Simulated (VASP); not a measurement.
The system is Sc2C.

```
Sc C
1.0
     3.33284    0.00000    0.00000
    -1.66642    2.88632    0.00000
     0.00000    0.00000    5.64987
Sc C
2 1
Direct
  0.33333 0.66667 0.28244
  0.66667 0.33333 0.71756
  0.00000 0.00000 0.50000
```

The cell comes from a database or a generator and needn't be the stable form of this composition.

Program: VASP 6.6.1. Alike in all runs: cell as given; k mesh 9 × 9 × 5. Hardware: 1 thread of Intel(R) Xeon(R) 6975P-C (Granite Rapids), on a shared host.

Task: Order these runs on this cell by their wall time, lowest first.
A. task single point; level BLYP; potentials or basis VASP PAW PBE potentials, release 64 (Sc_sv, C_s); spin collinear, ferromagnetic start; cutoff (eV) 400; smearing gaussian 0.05 eV
B. task single point; level MS2; potentials or basis VASP PAW PBE potentials, release 64 (Sc_sv, C_s); spin off; cutoff (eV) 700; smearing fermi-dirac 0.05 eV; other keys ENCUT = 700
C. task optical spectrum; level r2SCAN+D4; potentials or basis VASP PAW PBE potentials, release 64 (Sc_sv, C_h); spin off; cutoff (eV) 900; smearing fermi-dirac 0.05 eV

Result: A (41 s), B (240 s), C (580 s).

Caveats: spectra need much finer meshes, so this one isn't converged (some runs); independent-particle spectra lack excitons (some runs); the intraband (Drude) part of a metal's response may be missing (some runs).

Runs at the PBE level aren't shown here.
